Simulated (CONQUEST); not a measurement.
# BP under changes of volume

One of the cells (11.682 Å³/atom); the others are scaled copies at fixed shape and fractional positions:

```xyz
4
Lattice="3.2089 0.0000 0.0000 0.0000 3.2089 0.0000 0.0000 0.0000 4.5380" Properties=species:S:1:pos:R:3 pbc="T T T"
P     0.0000    1.6044    1.1345
P     1.6044    0.0000    3.4035
B     0.0000    0.0000    0.0000
B     1.6044    1.6044    2.2690
```

| Quantity | Value |
| --- | --- |
| Program | CONQUEST 1.3 |
| Functional | PBEsol |
| Potentials or basis | PseudoDojo NC PBEsol, DZP, grid of 32 × 32 × 48 points |
| k mesh | 8 × 8 × 6 |
| Occupations | fermi-dirac, width 0.05 eV |
| Spin | no spin polarisation |

```tsv
volume (Å³/atom)	energy over the lowest point (meV/atom)	pressure (GPa)	gap on the mesh (eV)
10.981	27.20	12.1	1.04
11.214	12.54	8.0	1.06
11.448	?	?	?
11.682	0.00	0.9	1.11
11.915	1.18	-2.4	1.14
12.149	6.88	-5.3	1.16
12.383	16.51	-7.8	1.19
```

**Question.** What does the run at 11.448 Å³/atom give?

**Answer.** Energy over the lowest point 3.65 meV/atom; pressure 4.2 GPa; gap on the mesh 1.09 eV.

Worked out: A Birch-Murnaghan fit of order 3 (a polynomial in V^(-2/3)) to the other rows has its minimum at 11.74 Å³/atom with B0 = V·E''(V) = 163 GPa and B' = 3.6. It gives 3.61 meV/atom at 11.448 Å³/atom, against the run's 3.65, and -dE/dV = 4.2 GPa, against 4.2. A straight line through the other rows of the gap, of slope 1.25 eV per unit of ln V, gives 1.09 eV, against the run's 1.09.

Energies are extrapolated to zero smearing.

Caveats: the basis of atomic orbitals isn't converged, which shifts pressures, moduli and gaps; the run breaks the cell's symmetry a little (some runs).

A mesh can miss the band edges.

Cost: 7 timed runs behind this (PBEsol equation of state) needed 2.5 to 3 min of wall time each (median 2.6 min), on one thread of AMD EPYC 7571. Launch command: `OMP_NUM_THREADS=1 Conquest`. The hosts were shared with other jobs, which can slow a run.
